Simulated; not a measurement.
Rb2LiGaF6: a ladder of calculations

Cell of run 1: a Materials Project structure (computed, not necessarily an observed phase), taken as it stands.

```cif
data_Rb2LiGaF6
_symmetry_space_group_name_H-M 'R-3m:H'
_symmetry_Int_Tables_number 166
_cell_length_a 5.9668
_cell_length_b 5.9668
_cell_length_c 29.0364
_cell_angle_alpha 90.000
_cell_angle_beta 90.000
_cell_angle_gamma 120.000
loop_
_atom_site_label
_atom_site_type_symbol
_atom_site_symmetry_multiplicity
_atom_site_Wyckoff_symbol
_atom_site_fract_x
_atom_site_fract_y
_atom_site_fract_z
Rb1 Rb 6 c 0.0000 0.0000 0.7171
Rb3 Rb 6 c 0.0000 0.0000 0.8724
Li Li 6 c 0.0000 0.0000 0.4041
Ga7 Ga 3 b 0.0000 0.0000 0.5000
Ga8 Ga 3 a 0.0000 0.0000 0.0000
F9 F 18 h 0.3562 0.1781 0.3713
F15 F 18 h 0.1473 0.2946 0.4594
```

One atom of each set is listed; the run and its k-mesh use a cell of 20 atoms with edges of 10.27, 10.27, 10.27 Å.

All runs are DFT with the program (plane waves and PAW, scalar-relativistic unless spin–orbit coupling is named, Γ-centred meshes, Fermi–Dirac smearing where given) in this cell.

Run 1: PBE, atoms as given; 420 eV, 5×5×5 k-points, smearing 0.02 eV.
Run 2: r2SCAN, atoms as given; 500 eV, 5×5×5 k-points, smearing 0.02 eV.
Run 3: PBE, atoms as given; 300 eV, 5×5×5 k-points, smearing 0.02 eV; this cutoff lies below the one recommended for these PAW files.

```json
{"run": "1", "Ga7 V_zz (η)": "-1.88 (0.00)", "F9 V_zz (η)": "10.14 (0.01)", "F15 V_zz (η)": "8.36 (0.20)"}
{"run": "2", "Ga7 V_zz (η)": "?", "F9 V_zz (η)": "?", "F15 V_zz (η)": "?"}
{"run": "3", "Ga7 V_zz (η)": "-1.94 (0.00)", "F9 V_zz (η)": "9.59 (0.01)", "F15 V_zz (η)": "7.89 (0.20)"}
```

V_zz in 10²¹ V/m²; 3 of the 7 sets of like atoms are followed.

**Question.** Estimate the row of run 2.

**Answer.** Ga7: -1.83 (0.00); F9: 9.96 (0.01); F15: 8.19 (0.21). It lies nearest to run 1, from whose tensors on these sites it differs by 0.19 at most (largest principal value of the difference, on F9). Taken one at a time, the cutoff moves the tensors on these sites by up to 0.55 (largest principal value of the change, on F9), the functional (r2SCAN with its higher cutoff) by 0.19 (F9).

In run 2 the atoms aren't at the calculated equilibrium (largest force 0.44 eV/Å).

Run times: 3 timed runs behind this (inputs of 20 atoms) took 35 s to 1.8 min of wall time each, on one thread of Arm Neoverse V1. Launch command: `dft run input.yaml --threads 1 --pin off --max-ram 2560MiB --backend cpu --events-out ev --progress --plain --runs-dir out`. The hosts were shared, so the times are rough. The program was a development build.
